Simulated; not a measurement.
# YbO, space group Fm-3m: a check of PAW against all-electron LAPW

Program: the program's Python interface.

Typed at the interpreter:
```pycon
>>> import dft as az
>>> from ase import Atoms
>>> import numpy as np
>>> def count_gap(report):
...     # lowest empty less highest filled band, counting bands; zero where they overlap
...     return max(report.get("gap_by_band_count_ev") or 0.0, 0.0)
...
>>> atoms = Atoms(
...     ["Yb", "O"],
...     scaled_positions=[
...         [0.0, 0.0, 0.0],
...         [0.5, 0.5, 0.5],
...     ],
...     cell=[
...         [0.0, 2.43, 2.43],
...         [2.43, 0.0, 2.43],
...         [2.43, 2.43, 0.0],
...     ],
...     pbc=True,
... )
>>> xtal = az.Crystal.from_ase(atoms)
>>> job = (
...     xtal.calculation()
...     .functional("pbesol")
...     .kpoints(mesh=(12, 12, 12))  # the mesh must be finer for metals
...     .occupations("Fermi-Dirac", width=0.05)  # the run then minimises F = E - TS
...     .stress()  # GPa
...     .forces()  # eV per angstrom
...     .band_table()
... )
>>> variants = {
...     "PAW": job.pseudopotentials("paw"),
...     "LAPW": job.pseudopotentials("all_electron", lapw=True),
... }
>>> # totals differ by the cores that each treatment holds, so compare what does not depend on them
>>> rows = []
>>> for label, variant in variants.items():
...     summary = variant.run(threads=1, pin="off").report
...     levels = np.array(summary["eigenvalues_ev"][0]) - summary["fermi_energy_ev"]
...     print(label, "levels at the first k-point near E_F:", np.round(levels[np.abs(levels) < 5], 3))
...     rows.append((label, summary["n_electrons"], np.trace(summary["stress_gpa"]) / 3, count_gap(summary)))
...
DeckWarning: basis.ecutwfc = 420 eV, auto-derived from the records' recommended cutoffs: set by Yb (normal level)
PAW levels at the first k-point near E_F: [-4.4   -4.4   -4.4   -0.628 -0.592 -0.28  -0.28  -0.28  -0.064 -0.064
 -0.064  2.489  2.489  2.489]
LAPW levels at the first k-point near E_F: [-4.398 -4.398 -4.398 -0.622 -0.592 -0.28  -0.28  -0.28  -0.064 -0.064
 -0.064  2.492  2.492  2.492  4.906]
>>> print("     treatment  electrons in bands           P GPa  gap by band count eV")
     treatment  electrons in bands           P GPa  gap by band count eV
>>> for row in rows:
...     print(f"{str(row[0]):>14s}  {row[1]:18.1f}  {row[2]:14.3f}  {row[3]:20.3f}")
...
           PAW                30.0          -8.882                 0.000
          LAPW                48.0          -8.846                 0.000
```

PAW gives -8.882 GPa and LAPW -8.846 GPa, 0.036 GPa apart. They took 4.1 and 73.9 s of processor time.

What to keep in mind:
- Semilocal functionals put the nearly full 4f shell of Yb too close to the Fermi level.
- The computed bands are complete only to about 2.5 eV above the Fermi level.
- A gap by band count of zero or less means overlapping bands, a metal.
- At these settings the cell as given stands under about -9 GPa, so it isn't at this functional's equilibrium volume.
- The starting cell is as deposited in a crystallographic database; the results hold for this polymorph, which needn't be the stable one.
- Gaps and levels are Kohn-Sham values on a finite set of k-points, without spin-orbit coupling.
- Warnings are shown shortened and without file and line.
- Pressure is positive in compression; the treatments may keep other shells as core, so totals and counts of electrons can differ.
- It ran for 80 s on 1 thread of Arm Neoverse N1, on a shared host, peak memory 0.66 GiB.
